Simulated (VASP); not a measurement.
Crystal: In2Au.

```
CELL_PARAMETERS angstrom
0.00000 3.25100 3.25100
3.25100 0.00000 3.25100
3.25100 3.25100 0.00000
ATOMIC_POSITIONS crystal
Au 0.00000 0.00000 0.00000
In 0.75000 0.75000 0.75000
In 0.25000 0.25000 0.25000
```

```yaml
Program: VASP 6.6.1
Task: relaxation of cell and atoms
Functional: r2SCAN
Potentials_or_basis: VASP PAW PBE potentials, release 64 (Au, In_d)
Cutoff: 600 eV
k_mesh: 6 × 6 × 6
Occupations: fermi-dirac, width 0.05 eV
Spin: no spin polarisation
```

At the start: pressure 2.8 GPa; volume 22.91 Å³/atom.

Q: Where does the relaxation end?

A: Over 3 steps the energy falls by 7.5 meV/atom and the volume is 23.80 Å³/atom (+3.9 %); space group Fm-3m (No. 225, to 0.05 Å).

The path:
```tsv
step	energy change (eV)	largest force (eV/Å)	pressure (GPa)	volume (Å³)
1	0.0000	0.0000	2.81	68.72
2	-0.0173	0.0000	-1.13	72.80
3	-0.0226	0.0000	-0.02	71.41
```

Final structure:
```xyz
3
Lattice="0.0000 3.2928 3.2928 3.2928 0.0000 3.2928 3.2928 3.2928 0.0000" Properties=species:S:1:pos:R:3 pbc="T T T"
Au    0.0000    0.0000    0.0000
In    4.9392    4.9392    4.9392
In    1.6464    1.6464    1.6464
```

Caveat: the PAW data sets were made with another functional, which shifts forces and pressure a little.

Timing: the r2SCAN cell relaxation behind this (3 atoms in its input) took 4.2 min of wall time on one MPI rank of Intel Xeon 6975P-C (Granite Rapids). Command: `mpirun -np 1 vasp_std > vasp.out`. The host was shared, so the time is rough.
